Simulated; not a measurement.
## Two inputs for Ba2Si with Bi replacing Ba

This input was run with an electronic-structure code:

```yaml
crystal:
  lattice:
    - [0.0, 5.42514614, 10.16371008]
    - [8.52922761, 0.0, 10.16371008]
    - [8.52922761, 5.42514614, 0.0]
  atoms:
    - { symbol: Bi, position: [0.050087615, 0.279206565, 0.699912385] }
    - { symbol: Ba, position: [0.550087615, 0.779206565, 0.199912385] }
    - { symbol: Ba, position: [0.449912385, 0.220793435, 0.800087615] }
    - { symbol: Ba, position: [0.949912385, 0.720793435, 0.300087615] }
    - { symbol: Ba, position: [0.220793435, 0.949912385, 0.529206565] }
    - { symbol: Ba, position: [0.720793435, 0.449912385, 0.029206565] }
    - { symbol: Ba, position: [0.279206565, 0.550087615, 0.970793435] }
    - { symbol: Ba, position: [0.779206565, 0.050087615, 0.470793435] }
    - { symbol: Ba, position: [0.01089086, 0.40655976, 0.23910914] }
    - { symbol: Ba, position: [0.51089086, 0.90655976, 0.73910914] }
    - { symbol: Ba, position: [0.48910914, 0.09344024, 0.26089086] }
    - { symbol: Ba, position: [0.98910914, 0.59344024, 0.76089086] }
    - { symbol: Ba, position: [0.09344024, 0.98910914, 0.15655976] }
    - { symbol: Ba, position: [0.59344024, 0.48910914, 0.65655976] }
    - { symbol: Ba, position: [0.40655976, 0.51089086, 0.34344024] }
    - { symbol: Ba, position: [0.90655976, 0.01089086, 0.84344024] }
    - { symbol: Si, position: [0.199993895, 0.199114425, 0.050006105] }
    - { symbol: Si, position: [0.699993895, 0.699114425, 0.550006105] }
    - { symbol: Si, position: [0.300006105, 0.300885575, 0.449993895] }
    - { symbol: Si, position: [0.800006105, 0.800885575, 0.949993895] }
    - { symbol: Si, position: [0.800885575, 0.300006105, 0.449114425] }
    - { symbol: Si, position: [0.300885575, 0.800006105, 0.949114425] }
    - { symbol: Si, position: [0.699114425, 0.199993895, 0.050885575] }
    - { symbol: Si, position: [0.199114425, 0.699993895, 0.550885575] }
total_charge: 1
kpoints:
  mp_grid: { grid: [2, 2, 2], shift: [0.5, 0.5, 0.5] }
scf:
  occupations: { method: fermi_dirac, width: 0.01 }
  lower_state_search: "off"
hamiltonian:
  xc: pbe
  pseudopotentials: { kind: paw }
output:
  forces: true
  stress: true
  populations: true
  efg:
    quadrupole_moments_barn: { Bi: -0.516, Ba: 0.236 }
    contact_densities: true
```

It converged. Of its output the block on the nuclei alone is shown, without the SCF iterations, energies, forces and stress (one atom of each set, the first 14 sets):

```
--- PAW observables at the nuclei: V_zz in 10²¹ V/m², potentials from the cell's mean, atoms counted from 1 ---
  atom   1  Bi V_zz =    -9.117162   η = 0.2639   by run symmetry: allowed   C_q = +113.7532 MHz
            electrostatic potential = -17826.599203 V   contact ρ = 17906381.254125 e/Å³
  atom   2  Ba V_zz =    +4.257414   η = 0.8255   by run symmetry: allowed   C_q = +24.2947 MHz
            electrostatic potential = -9620.927255 V   contact ρ = 2065484.171799 e/Å³
  atom   3  Ba V_zz =    +4.731308   η = 0.3103   by run symmetry: allowed   C_q = +26.9990 MHz
            electrostatic potential = -9620.896579 V   contact ρ = 2065481.089664 e/Å³
  atom   4  Ba V_zz =    +4.829468   η = 0.3648   by run symmetry: allowed   C_q = +27.5591 MHz
            electrostatic potential = -9620.905976 V   contact ρ = 2065481.364316 e/Å³
  atom   5  Ba V_zz =    +4.581095   η = 0.2305   by run symmetry: allowed   C_q = +26.1418 MHz
            electrostatic potential = -9620.860585 V   contact ρ = 2065483.560708 e/Å³
  atom   6  Ba V_zz =    +4.674999   η = 0.0361   by run symmetry: allowed   C_q = +26.6777 MHz
            electrostatic potential = -9620.869066 V   contact ρ = 2065482.716367 e/Å³
  atom   7  Ba V_zz =    +4.697026   η = 0.8077   by run symmetry: allowed   C_q = +26.8034 MHz
            electrostatic potential = -9620.900225 V   contact ρ = 2065484.226216 e/Å³
  atom   8  Ba V_zz =    +5.265291   η = 0.5882   by run symmetry: allowed   C_q = +30.0461 MHz
            electrostatic potential = -9620.890666 V   contact ρ = 2065484.773827 e/Å³
  atom   9  Ba V_zz =    +5.565710   η = 0.6093   by run symmetry: allowed   C_q = +31.7605 MHz
            electrostatic potential = -9621.327480 V   contact ρ = 2065484.051255 e/Å³
  atom  10  Ba V_zz =    +5.464437   η = 0.5679   by run symmetry: allowed   C_q = +31.1826 MHz
            electrostatic potential = -9621.332134 V   contact ρ = 2065483.828819 e/Å³
  atom  11  Ba V_zz =    -3.653780   η = 0.0257   by run symmetry: allowed   C_q = -20.8501 MHz
            electrostatic potential = -9621.178408 V   contact ρ = 2065488.460367 e/Å³
  atom  12  Ba V_zz =    -4.687604   η = 0.3356   by run symmetry: allowed   C_q = -26.7496 MHz
            electrostatic potential = -9621.373870 V   contact ρ = 2065484.260426 e/Å³
  atom  13  Ba V_zz =    -6.453651   η = 0.9612   by run symmetry: allowed   C_q = -36.8275 MHz
            electrostatic potential = -9621.380819 V   contact ρ = 2065484.506354 e/Å³
  atom  15  Ba V_zz =    +5.931775   η = 0.9225   by run symmetry: allowed   C_q = +33.8494 MHz
            electrostatic potential = -9621.285969 V   contact ρ = 2065487.508002 e/Å³
```

Problem. Can these gradients be trusted, and how do they compare with a run on standard settings?

Solution. As results of these settings, within the limits told below. Against the standard input the change is `scf.lower_state_search`: not typed → off; `kpoints.mp_grid.shift`: not typed → [0.5, 0.5, 0.5]. A site carries the number of its first atom; V_zz in 10²¹ V/m².

| site | V_zz standard | η standard | V_zz here | η here |
| --- | --- | --- | --- | --- |
| Bi | -9.88 | 0.32 | -9.12 | 0.26 |
| Ba5 | 4.91 | 0.24 | 4.58 | 0.23 |
| Ba7 | 4.81 | 0.68 | 4.70 | 0.81 |
| Ba8 | 4.81 | 0.68 | 5.27 | 0.59 |
| Ba11 | -3.26 | 0.22 | -3.65 | 0.03 |
| Ba15 | 6.73 | 0.70 | 5.93 | 0.92 |
| Si18 | 5.17 | 0.13 | 5.26 | 0.12 |
| Si19 | 7.81 | 0.05 | 7.74 | 0.08 |
| Si20 | -0.35 | 0.18 | -0.42 | 0.84 |
| Si22 | 2.32 | 0.07 | 2.45 | 0.12 |
| Si23 | 1.04 | 0.26 | 0.86 | 0.65 |
| Si24 | 0.63 | 0.18 | 0.61 | 0.17 |

The largest change of V_zz is on Ba15, from 6.73 to 5.93. In per cent, |V_zz| changes by -8 on Bi, -12 to +12 on Ba, -18 to +6 on Si (all sites that start above 0.5). Where |V_zz| stays above 0.1 and the axes keep their order, η moves most on Si20, from 0.18 to 0.84. On Si24 V_xx and V_yy change places (or their axes turn by over 50°), so the two values of η hide a larger change. The table leaves out 11 of the 23 sites, with |V_zz| up to 6.66; their tensors move by 0.39 at most along any direction. The statements above cover all sites. SCF iterations: 10 and 10. New warnings: symmetry narrowed by mesh.

On the reference run: The defect repeats with the cell of 24 atoms, so it feels its images: sites between two images don't show the values beside a lone defect, and zeros or small values of η there can come from the images' arrangement. Ba and Si carry a gradient in the pure host already, so the values there aren't the defect's effect alone. A uniform background compensates the cell's charge. Spin–orbit coupling is left out, which by the program's warning shifts gradients at and beside heavy atoms such as Bi by some per cent, and by up to a factor of two. With a gap of 0.2 eV on this mesh, small gradients can still move by 0.1 × 10²¹ V/m² or more as the k-mesh gets denser. The neighbours have not yet relaxed around the defect (largest force 0.61 eV/Å), so a real crystal will differ.

Time and hardware: of two timed runs behind this (inputs of 24 atoms), the shorter took 3 min of wall time and the longer 3.2 min, on one thread of Intel Xeon at 2.5 GHz (Skylake/Cascade Lake). Launch command: `dft run input.yaml --threads 1 --pin off --max-ram 3072MiB --backend cpu --events-out ev --progress --plain --runs-dir out`. The machines were shared, so the times are rough. The program was a development build.
